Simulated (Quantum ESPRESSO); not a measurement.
CuCl2 in Quantum ESPRESSO: convergence with k mesh

Input of the first run (k mesh 1 × 1 × 1); the others differ in this setting and in those tied to it:

The input pw.in:

```
&CONTROL
  calculation = 'scf'
  prefix = 'pwscf'
  outdir = './tmp'
  pseudo_dir = './pseudo'
  tprnfor = .true.
  tstress = .true.
  disk_io = 'nowf'
/
&SYSTEM
  ibrav = 0
  nat = 3
  ntyp = 2
  ecutwfc = 56
  ecutrho = 448
  nbnd = 24
  occupations = 'smearing'
  smearing = 'fd'
  degauss = 0.00999582
/
&ELECTRONS
  conv_thr = 6d-10
  electron_maxstep = 120
  mixing_beta = 0.5
/
ATOMIC_SPECIES
Cu    63.5460 cu_lda_v1.2.uspp.F.UPF
Cl    35.4500 cl_lda_v1.4.uspp.F.UPF
CELL_PARAMETERS angstrom
  -2.2548590000    2.2548590000    6.8599030000
   2.2548590000   -2.2548590000    6.8599030000
   2.2548590000    2.2548590000   -6.8599030000
ATOMIC_POSITIONS crystal
Cu     0.0000000000    0.0000000000    0.0000000000
Cl     0.0000000000    0.5000000000    0.5000000000
Cl     0.5000000000    0.0000000000    0.5000000000
K_POINTS automatic
1 1 1 0 0 0
```

Potentials or basis: GBRV 1.5 LDA.

Command:

```console
$ OMP_NUM_THREADS=1 pw.x -in pw.in > pw.out
```

Measurements of this composition are mostly on another form, of space group No. 12.

Hardware: 1 thread of Arm Neoverse V2, on a shared host.

| k mesh | energy less the tightest run, at zero smearing (meV/atom) | pressure (GPa) | SCF cycles | CPU time (s) | peak memory (GiB) |
| --- | --- | --- | --- | --- | --- |
| 1 × 1 × 1 | 636.82 | -0.46 | 39 | 100 | 0.6 |
| 2 × 2 × 2 | -69.85 | -1.88 | 21 | 96 | 0.6 |
| 3 × 3 × 3 | -47.37 | -2.09 | 12 | 72 | 0.61 |
| 4 × 4 × 4 | -1.78 | -1.87 | 12 | 120 | 0.62 |
| 5 × 5 × 5 | 15.45 | -1.76 | 14 | 180 | 0.63 |
| 6 × 6 × 6 | 13.44 | -1.71 | 14 | 280 | 0.66 |
| 7 × 7 × 7 | 5.65 | -1.76 | 14 | 370 | 0.69 |
| 8 × 8 × 8 | 0.00 | -1.80 | 13 | 540 | 0.73 |

Against the tightest run, the pressure stays within 0.1 GPa from 4 × 4 × 4 on. Not settled before the last step: the energy (to 1 meV/atom). Meshes of other sizes hit other points, so gaps and Fermi surfaces needn't settle smoothly. The tightest run that finished is the yardstick and may itself not be fully converged.

Caveat, for the tightest run too: an odd number of electrons without spin polarisation forces a metal; a magnetic or distorted state may lie lower; the run has no spin polarisation; semilocal functionals often make such compounds metallic where correlation or magnetic order opens a gap, which also shifts bond lengths.

The version of Quantum ESPRESSO was 7.5.
